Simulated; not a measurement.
Space group Fd-3m:1 (No. 227). a = 7.112 Å, b = 7.112 Å, c = 7.112 Å, α = 90.00°, β = 90.00°, γ = 90.00°
```
atom site symmetry x y z
  Ti   16d      .-3m  0.1250  0.6250  0.1250
  Co    8a      -43m  0.5000  0.0000  0.5000
```

Equation of state of this Ti2Co structure (not necessarily the ground state), with shape and atoms relaxed at each volume where symmetry leaves them free. It has no gap at any of these volumes. The calculation used DFT PBE, scalar-relativistic, plane waves, PAW.

Settings: cutoff 420 eV, Γ-centred mesh 10×10×10 on the computed 6-atom cell, Gaussian smearing of 0.10 eV; collinear spin.

```csv
V (Å³/atom),E − E(largest V) (meV/atom),P (GPa)
13.193,43.00,16.85
13.642,3.59,11.57
14.092,-22.31,7.12
14.542,-36.72,3.30
14.992,-41.15,0.00
15.441,-36.95,-2.85
15.891,-25.32,-5.31
16.491,0.00,-8.00
```

Task: Fit a third-order Birch–Murnaghan equation to E(V).

Result: V0 = 14.99 Å³/atom, B0 = 102 GPa, B0' = 3.9.

Wall-clock times with 6 atoms in the input, where recorded: PBE single point (7 runs), 26 to 30 s each; PBE cell relaxation, 83 s. They ran on one thread of Intel Xeon 6975P-C (Granite Rapids). Each time covers all that its run computed. The hosts were shared with other jobs. The program was a development build.
